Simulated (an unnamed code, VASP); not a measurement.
# H2C11 (Diamond): VASP beside the unnamed code

```
H C
1.0
     5.07508    0.00000    0.00000
     0.00000    2.53754    0.00000
     0.00000    0.00000   26.42979
H C
4 22
Direct
  0.25000 0.13318 0.32161
  0.25000 0.86682 0.32161
  0.75000 0.86682 0.32161
  0.75000 0.13318 0.32161
  0.25000 0.50000 0.34651
  0.75000 0.50000 0.34651
  0.50000 0.50000 0.38046
  0.00000 0.50000 0.38046
  0.50000 0.00000 0.41440
  0.00000 0.00000 0.41440
  0.75000 0.00000 0.44835
  0.25000 0.00000 0.44835
  0.75000 0.50000 0.48229
  0.25000 0.50000 0.48229
  0.00387 0.50000 0.51626
  0.49613 0.50000 0.51626
  0.00401 0.00000 0.55018
  0.49599 0.00000 0.55018
  0.25000 0.00000 0.58726
  0.75000 0.00000 0.58131
  0.25000 0.50000 0.62328
  0.75000 0.50000 0.61323
  0.51857 0.50000 0.65373
  0.98143 0.50000 0.65373
  0.61364 0.00000 0.67945
  0.88636 0.00000 0.67945
```

Alike in both runs: functional RPBE; k mesh 5 × 10 × 1; occupations gaussian, width 0.05 eV; no spin polarisation.

The unnamed code relaxed the structure, and its values are those at the end. VASP's run is a single point on that final structure, the one shown.

|  | VASP | unnamed code |
| --- | --- | --- |
| version | VASP 6.6.1 | unnamed code |
| potentials or method | VASP PAW PBE potentials, release 64 (H, C) | scalar-relativistic, plane waves, PAW |
| plane-wave cutoff (eV) | 520 | 420 |
| valence electrons in the cell | 92 | 92 |

```tsv
	VASP	unnamed code	unnamed code less VASP
gap on the k mesh at the Fermi level (eV)	0.74	0.74	+0.003
least direct gap on the mesh (eV)	1.27	1.27	-0.002
rms of the force components (eV/Å)	2.659	2.658	-0.0006
```

Caveats: the PAW data sets were made with another functional, which shifts forces and pressure a little (VASP).

Run times:

|  | VASP | unnamed code |
| --- | --- | --- |
| wall time | not given | 202 s |
| run on | 1 core | 2 threads |
| processor | Intel Xeon Platinum 8375C (Ice Lake) | Arm Neoverse V1 |
| launch command | `mpirun -np 1 vasp_std > vasp.out` | `dft run input.yaml --threads 2 --pin off --max-ram 5120MiB --backend cpu --events-out ev --progress --plain --runs-dir out` |

Each run was timed once on a shared host, so it is rough. The unnamed code's time covers its whole relaxation, of 7 steps. The unnamed code was a development build. These times show the scale of the cost.
